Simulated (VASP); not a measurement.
# CoO (Fm-3m) in VASP: band structure with PBE

Aim: the band structure of CoO with PBE.

Everything below comes from runs of VASP 6.6.1. Logs are shortened: lines on timing, memory, paths and dates and some standing lists are left out, and cuts for length are marked.

### 1 Starting point

Symmetry: Fm-3m, No. 225, cubic system. Conventional cell: a = 4.100 Å, b = 4.100 Å, c = 4.100 Å, α = 90.00°, β = 90.00°, γ = 90.00°. Co (site symmetry m-3m) has 6 O at 2.05 Å as nearest neighbours. O (site symmetry m-3m) is surrounded by 6 Co at 2.05 Å.

### 2 Band structure, PBE

POSCAR

```
CoO                                     
1.0
    0.0000000000      2.0502467954      2.0502467954
    2.0502467954      0.0000000000      2.0502467954
    2.0502467954      2.0502467954     -0.0000000000
  Co              O             
     1     1
Direct
     1.0000000000000000    0.0000000000000000    1.0000000000000000
     0.5000000000000000    0.5000000000000000    0.5000000000000000
```

INCAR.step1

```
SYSTEM = CoO
PREC     = Accurate       ! precision mode
ENCUT    = 520            ! plane-wave cutoff, eV
EDIFF    = 1E-7           ! SCF threshold, eV
ISMEAR   = 0              ! smearing method
SIGMA    = 0.02           ! smearing width, eV
LREAL    = .FALSE.        ! projectors in reciprocal space
LASPH    = .TRUE.         ! aspherical terms in the spheres
NELM     = 100            ! most SCF steps
ALGO     = Normal         ! electronic algorithm
ISIF     = 2              ! what is computed and relaxed
LWAVE    = .FALSE.        ! write WAVECAR
LCHARG   = .TRUE.         ! write CHGCAR
LMAXMIX  = 4              ! l up to which the mixer works
GGA      = PE             ! functional
```

KPOINTS.step1

```
regular mesh
0
G
  12 12 12
  0 0 0
```

INCAR.step2

```
SYSTEM = CoO
PREC     = Accurate       ! precision mode
ENCUT    = 520            ! plane-wave cutoff, eV
EDIFF    = 1E-7           ! SCF threshold, eV
ISMEAR   = 0              ! smearing method
SIGMA    = 0.05           ! smearing width, eV
LREAL    = .FALSE.        ! projectors in reciprocal space
LASPH    = .TRUE.         ! aspherical terms in the spheres
NELM     = 100            ! most SCF steps
ALGO     = Normal         ! electronic algorithm
ISIF     = 2              ! what is computed and relaxed
LWAVE    = .FALSE.        ! write WAVECAR
LCHARG   = .FALSE.        ! write CHGCAR
LMAXMIX  = 4              ! l up to which the mixer works
GGA      = PE             ! functional
ICHARG   = 11             ! starting density
```

KPOINTS.step2

```
path GXWKGLUWLK,UX
10
line-mode
reciprocal
 0.0000000000  0.0000000000  0.0000000000  G
 0.5000000000  0.0000000000  0.5000000000  X

 0.5000000000  0.0000000000  0.5000000000  X
 0.5000000000  0.2500000000  0.7500000000  W

 0.5000000000  0.2500000000  0.7500000000  W
 0.3750000000  0.3750000000  0.7500000000  K

 0.3750000000  0.3750000000  0.7500000000  K
 0.0000000000  0.0000000000  0.0000000000  G

 0.0000000000  0.0000000000  0.0000000000  G
 0.5000000000  0.5000000000  0.5000000000  L

 0.5000000000  0.5000000000  0.5000000000  L
 0.6250000000  0.2500000000  0.6250000000  U

 0.6250000000  0.2500000000  0.6250000000  U
 0.5000000000  0.2500000000  0.7500000000  W

 0.5000000000  0.2500000000  0.7500000000  W
 0.5000000000  0.5000000000  0.5000000000  L

 0.5000000000  0.5000000000  0.5000000000  L
 0.3750000000  0.3750000000  0.7500000000  K

 0.6250000000  0.2500000000  0.6250000000  U
 0.5000000000  0.0000000000  0.5000000000  X
```

Potentials or basis: VASP PAW PBE potentials, release 64 (Co, O).

Run with:

```sh
cat potpaw_PBE.64/Co/POTCAR potpaw_PBE.64/O/POTCAR > POTCAR
cp INCAR.step1 INCAR
cp KPOINTS.step1 KPOINTS
mpirun -np 1 vasp_std > vasp.out
cp INCAR.step2 INCAR
cp KPOINTS.step2 KPOINTS
mpirun -np 1 vasp_std > vasp.out
```

OUTCAR:

```text
SYSTEM = CoO
   PREC = Accurate
   ENCUT = 520
   EDIFF = 1E-7
   ISMEAR = 0
   LREAL = .FALSE.
   LASPH = .TRUE.
   NELM = 100
   ISIF = 2
   GGA = PE
   ICHARG = 11

 ion  position               nearest neighbor table
   1  0.000  0.000  0.000-   2 2.05   2 2.05   2 2.05   2 2.05   2 2.05   2 2.05
   2  0.500  0.500  0.500-   1 2.05   1 2.05   1 2.05   1 2.05   1 2.05   1 2.05

  LATTYP: Found a face centered cubic cell.
 ALAT       =     4.1004935908

  Lattice vectors:

 A1 = (   0.0000000000,   2.0502467954,   2.0502467954)
 A2 = (   2.0502467954,   0.0000000000,   2.0502467954)
 A3 = (   2.0502467954,   2.0502467954,   0.0000000000)

Analysis of symmetry for initial positions (statically):
=====================================================================
 Subroutine PRICEL returns:
 Original cell was already a primitive cell.

 Routine SETGRP: Setting up the symmetry group for a
 face centered cubic supercell.

 Subroutine GETGRP returns: Found 48 space group operations
 (whereof 48 operations were pure point group operations)
 out of a pool of 48 trial point group operations.

The static configuration has the point symmetry O_h .

Analysis of symmetry for dynamics (positions and initial velocities):
=====================================================================
 Subroutine PRICEL returns:
 Original cell was already a primitive cell.

 Routine SETGRP: Setting up the symmetry group for a
 face centered cubic supercell.

 Subroutine GETGRP returns: Found 48 space group operations
 (whereof 48 operations were pure point group operations)
 out of a pool of 48 trial point group operations.

The dynamic configuration has the point symmetry O_h .

 Subroutine INISYM returns: Found 48 space group operations
 (whereof 48 operations are pure point group operations),
 and found     1 'primitive' translations

----------------------------------------------------------------------------------------

                                     Primitive cell

  volume of cell :      17.2365

  direct lattice vectors                    reciprocal lattice vectors
     0.000000000  2.050246795  2.050246795    -0.243873080  0.243873080  0.243873080
     2.050246795  0.000000000  2.050246795     0.243873080 -0.243873080  0.243873080
     2.050246795  2.050246795  0.000000000     0.243873080  0.243873080 -0.243873080

  length of vectors
     2.899486824  2.899486824  2.899486824     0.422400565  0.422400565  0.422400565

  position of ions in fractional coordinates (direct lattice)
     0.000000000  0.000000000  0.000000000
     0.500000000  0.500000000  0.500000000

  ion indices of the primitive-cell ions
   primitive index   ion index
                 1           1
                 2           2

----------------------------------------------------------------------------------------

 KPOINTS: path GXWKGLUWLK,UX

Interpolating k-points between supplied coordinates.

 Line segments in fractional coordinates (reciprocal lattice):
    0.000000  0.000000  0.000000  ...  0.500000  0.000000  0.500000
    0.500000  0.000000  0.500000  ...  0.500000  0.250000  0.750000
    0.500000  0.250000  0.750000  ...  0.375000  0.375000  0.750000
    0.375000  0.375000  0.750000  ...  0.000000  0.000000  0.000000
    0.000000  0.000000  0.000000  ...  0.500000  0.500000  0.500000
    0.500000  0.500000  0.500000  ...  0.625000  0.250000  0.625000
    0.625000  0.250000  0.625000  ...  0.500000  0.250000  0.750000
    0.500000  0.250000  0.750000  ...  0.500000  0.500000  0.500000
    0.500000  0.500000  0.500000  ...  0.375000  0.375000  0.750000
    0.625000  0.250000  0.625000  ...  0.500000  0.000000  0.500000

 Generated    10 points on each line segment, for a total of    100 k-points:

 Following reciprocal coordinates:
            Coordinates               Weight
  0.000000  0.000000  0.000000      0.010000
  0.055556  0.000000  0.055556      0.010000
  0.111111  0.000000  0.111111      0.010000
  0.166667  0.000000  0.166667      0.010000
  0.222222  0.000000  0.222222      0.010000
  0.277778  0.000000  0.277778      0.010000
[... 16 lines left out ...]
  0.472222  0.277778  0.750000      0.010000
  0.458333  0.291667  0.750000      0.010000
 [... further k-points ...]
   k-points           NKPTS =    100   k-points in BZ     NKDIM =    100   number of bands    NBANDS=     11
   number of dos      NEDOS =    301   number of ions     NIONS =      2
   total plane-waves  NPLWV =  13824
   dimension x,y,z NGX =    24 NGY =   24 NGZ =   24
   dimension x,y,z NGXF=    48 NGYF=   48 NGZF=   48
   ions per type =               1   1
   NGX,Y,Z   is equivalent  to a cutoff of  13.76, 13.76, 13.76 a.u.
   NGXF,Y,Z  is equivalent  to a cutoff of  27.52, 27.52, 27.52 a.u.
 SYSTEM =  CoO
   PREC   = accura    normal or accurate (medium, high low for compatibility)
   ISTART =      0    job   : 0-new  1-cont  2-samecut
   ICHARG =     11    charge: 1-file 2-atom 10-const
   ISPIN  =      1    spin polarized calculation?
   LNONCOLLINEAR =      F non collinear calculations
   LSORBIT =      F    spin-orbit coupling
   LASPH  =      T    aspherical Exc in radial PAW
   ENCUT  =  520.0 eV  38.22 Ry    6.18 a.u.   5.39  5.39  5.39*2*pi/ulx,y,z
   NELM   =    100;   NELMIN=  2; NELMDL=  0     # of ELM steps
   EDIFF  = 0.1E-06   stopping-criterion for ELM
   LREAL  =      F    real-space projection
   EDIFFG = 0.1E-05   stopping-criterion for IOM
   NSW    =      0    number of steps for IOM
   IBRION =     -1    ionic relax: 0-MD 1-quasi-New 2-CG
   NFREE  =      0    steps in history (QN), initial steepest desc. (CG)
   ISIF   =      2    stress and relaxation
   ISYM   =      2    0-nonsym 1-usesym 2-fastsym
   POTIM  = 0.5000    time-step for ionic-motion
   TEBEG  =    0.0;   TEEND  =   0.0 temperature during run
   PSTRESS=    0.0 pullay stress
   NELECT =      15.0000    total number of electrons
   NUPDOWN=      -1.0000    fix difference up-down
   EMIN   =  10.00;   EMAX   =-10.00  energy-range for DOS
   EFERMI =   0.00;   METHOD = LEGACY
   ISMEAR =     0;   SIGMA  =   0.05  broadening in eV -4-tet -1-fermi 0-gaus
   EFERMI_NEDOS =   21; number of points for ismear=-14 and -15
   IALGO  =     38    algorithm
   IMIX   =      4    mixing-type and parameters
     AMIX     =   0.40;   BMIX     =  1.00
     AMIX_MAG =   1.60;   BMIX_MAG =  1.00
  volume/ion in A,a.u.               =       8.62        58.16
  Fermi-wavevector in a.u.,A,eV,Ry     =   1.562988  2.953620 33.238121  2.442933
  Thomas-Fermi vector in A             =   2.665826
   LORBIT       =      0    0 simple, 1 ext, 2 COOP (PROOUT), +10 PAW based schemes
   GGA     = PE    functional components
   LHFCALC =     F    Hartree Fock is set to
   AEXX    =    0.0000 exact exchange contribution
   IVDW    =     0    specifies the selected vdW correction
   LEPSILON=     F    determine dielectric tensor
   LRPA    =     F    only Hartree local field effects (RPA)
 non-spin polarized calculation
 Gauss-broadening in eV      SIGMA  =   0.05
  energy-cutoff  :      520.00
  volume of cell :       17.24
 maximum number of plane-waves:       483
 NGX is ok and might be reduce to    24

 number of electron      15.0000002 magnetization

 Free energy of the ion-electron system (eV)
  ---------------------------------------------------
  ext. energy  EPLUGINS =         0.00000000
  ---------------------------------------------------
  free energy    TOTEN  =       -12.60039686 eV

  energy without entropy =      -12.59586329  energy(sigma->0) =      -12.59813008

 E-fermi :   9.2558     XC(G=0): -13.0905

 val. band max:        9.2552847942   @ k =   0.2083   0.2083   0.4167
 cond. band min:       9.2812312710   @ k =   0.5000   0.2778   0.7222
 fundamental gap:      0.0259464768
 Fermi energy:         9.2557890433

 k-point     1 :       0.0000    0.0000    0.0000
  band No.  band energies     occupation
      1     -11.9560      2.00000
      2       5.6329      2.00000
      3       5.6329      2.00000
      4       5.6329      2.00000
      5       7.7335      2.00000
      6       7.7335      2.00000
      7       7.7335      2.00000
      8       8.1971      2.00000
      9       8.1972      2.00000
     10      11.3809      0.00000
     11      26.8276      0.00000

 k-point     2 :       0.0556    0.0000    0.0556
  band No.  band energies     occupation
      1     -11.9058      2.00000
      2       5.1580      2.00000
      3       5.5234      2.00000
      4       5.5234      2.00000
      5       7.6917      2.00000
      6       7.8665      2.00000
      7       7.8665      2.00000
      8       8.2123      2.00000
      9       8.5079      2.00000
     10      11.6706      0.00000
     11      26.1877      0.00000

 k-point     3 :       0.1111    0.0000    0.1111
  band No.  band energies     occupation
      1     -11.7614      2.00000
      2       4.2346      2.00000
      3       5.2735      2.00000
      4       5.2735      2.00000
      5       7.5724      2.00000
      6       8.1781      2.00000
      7       8.1781      2.00000
      8       8.2559      2.00000
      9       8.9747      2.00000
     10      12.4876      0.00000
     11      25.2176      0.00000

 k-point     4 :       0.1667    0.0000    0.1667
  band No.  band energies     occupation
      1     -11.5432      2.00000
      2       3.3149      2.00000
      3       4.9976      2.00000
      4       4.9976      2.00000
      5       7.3926      2.00000
      6       8.3232      2.00000
      7       8.5304      2.00000
      8       8.5304      2.00000
      9       9.3112      0.11708
     10      13.6152      0.00000
     11      24.3716      0.00000
[... 239 lines left out ...]
 k-point    22 :       0.4861    0.2639    0.7500
  band No.  band energies     occupation
      1     -10.3422      2.00000
      2       2.4344      2.00000
      3       2.5889      2.00000
      4       3.0118      2.00000
      5       8.4124      2.00000
      6       8.6075      2.00000
      7       9.1740      1.97933
      8       9.2282      1.56531
      9      10.0445      0.00000
     10      19.0565      0.00000
     11      20.3062      0.00000

 k-point    23 :       0.4722    0.2778    0.7500
  band No.  band energies     occupation
      1     -10.3459      2.00000
      2       2.3557      2.00000
      3       2.6014      2.00000
      4       3.1010      2.00000
      5       8.3034      2.00000
      6       8.6920      2.00000
      7       9.1738      1.97961
      8       9.2507      1.11532
      9      10.0432      0.00000
     10      18.9922      0.00000
     11      20.2485      0.00000

 k-point    24 :       0.4583    0.2917    0.7500
  band No.  band energies     occupation
      1     -10.3509      2.00000
      2       2.2868      2.00000
      3       2.5827      2.00000
      4       3.2220      2.00000
      5       8.1918      2.00000
      6       8.7674      2.00000
      7       9.1733      1.98042
      8       9.2871      0.37588
      9      10.0397      0.00000
     10      18.8948      0.00000
     11      20.2102      0.00000

 [... further k-points ...]
[... 5 lines left out ...]
  --------------------------------------------------------------------------------------
  -------------------------------------------------------------------------------------
  Total       -3.4259668     -3.4259668     -3.4259668      0.0000000     -0.0000000     -0.0000000
  in kB     -318.4529763   -318.4529763   -318.4529763      0.0000000     -0.0000000     -0.0000000
  external PRESSURE =    -318.4529763 kB  Pullay stress =       0.0000000 kB

 VOLUME and BASIS-vectors are now :
 -----------------------------------------------------------------------------
  energy-cutoff  :      520.00
  volume of cell :       17.24
      direct lattice vectors                 reciprocal lattice vectors
     0.000000000  2.050246795  2.050246795    -0.243873080  0.243873080  0.243873080
     2.050246795  0.000000000  2.050246795     0.243873080 -0.243873080  0.243873080
     2.050246795  2.050246795  0.000000000     0.243873080  0.243873080 -0.243873080

 POSITION                                       TOTAL-FORCE (eV/Angst)
 -----------------------------------------------------------------------------------
      0.00000      0.00000      0.00000         0.000000      0.000000      0.000000
      2.05025      2.05025      2.05025        -0.000000     -0.000000     -0.000000
 -----------------------------------------------------------------------------------
    total drift:                                0.000000     -0.000000     -0.000000

  FREE ENERGIE OF THE ION-ELECTRON SYSTEM (eV)
  ---------------------------------------------------
  free  energy   TOTEN  =       -12.6003968602 eV

  energy  without entropy=      -12.5958632922  energy(sigma->0) =      -12.59813008
```

It took 25 s on 1 thread of Intel Xeon Platinum 8488C (Sapphire Rapids), shared host; peak memory 0.15 GiB.

Results:

```
Band gap along the path : none (metal or under the smearing width)
```

Levels at the corners of the path, in eV from the Fermi level:
| point | band 5 | band 6 | band 7 | band 8 | band 9 | band 10 | band 11 |
| --- | --- | --- | --- | --- | --- | --- | --- |
| Γ | -1.71 | -1.71 | -1.71 | -1.24 | -1.24 | 1.94 | 17.39 |
| X | -3.00 | -0.73 | -0.27 | -0.27 | -0.06 | 7.31 | 10.64 |
| X | -3.00 | -0.73 | -0.27 | -0.27 | -0.06 | 7.31 | 10.64 |
| W | -0.93 | -0.93 | -0.27 | -0.22 | 0.60 | 9.64 | 10.93 |
| W | -0.93 | -0.93 | -0.27 | -0.22 | 0.60 | 9.64 | 10.93 |
| K | -1.66 | -0.44 | -0.28 | 0.09 | 0.54 | 8.90 | 10.67 |
| K | -1.66 | -0.44 | -0.28 | 0.09 | 0.54 | 8.90 | 10.64 |
| Γ | -1.71 | -1.71 | -1.71 | -1.24 | -1.24 | 1.94 | 17.39 |
| Γ | -1.71 | -1.71 | -1.71 | -1.24 | -1.24 | 1.94 | 17.39 |
| L | -0.62 | -0.62 | -0.27 | 1.82 | 1.82 | 5.59 | 10.72 |
| L | -0.62 | -0.62 | -0.27 | 1.82 | 1.82 | 5.59 | 10.72 |
| U | -1.66 | -0.44 | -0.28 | 0.09 | 0.54 | 8.90 | 10.64 |
| U | -1.66 | -0.44 | -0.28 | 0.09 | 0.54 | 8.90 | 10.64 |
| W | -0.93 | -0.93 | -0.27 | -0.22 | 0.60 | 9.64 | 10.93 |
| W | -0.93 | -0.93 | -0.27 | -0.22 | 0.60 | 9.64 | 10.93 |
| L | -0.62 | -0.62 | -0.27 | 1.82 | 1.82 | 5.59 | 10.72 |
| L | -0.62 | -0.62 | -0.27 | 1.82 | 1.82 | 5.59 | 10.72 |
| K | -1.66 | -0.44 | -0.28 | 0.09 | 0.54 | 8.90 | 10.64 |
| U | -1.66 | -0.44 | -0.28 | 0.09 | 0.54 | 8.90 | 10.68 |
| X | -3.00 | -0.73 | -0.27 | -0.27 | -0.06 | 7.31 | 10.64 |

Caveat: the log is that of the step along the path at fixed density, whose energy, stress, charges and moments have no meaning; an odd number of electrons without spin polarisation forces a metal; a magnetic or distorted state may lie lower; the run has no spin polarisation; semilocal functionals often make such compounds metallic where correlation or magnetic order opens a gap, which also shifts bond lengths. Spin polarisation is off, so any magnetic state and its effect on volume and gap are missing.
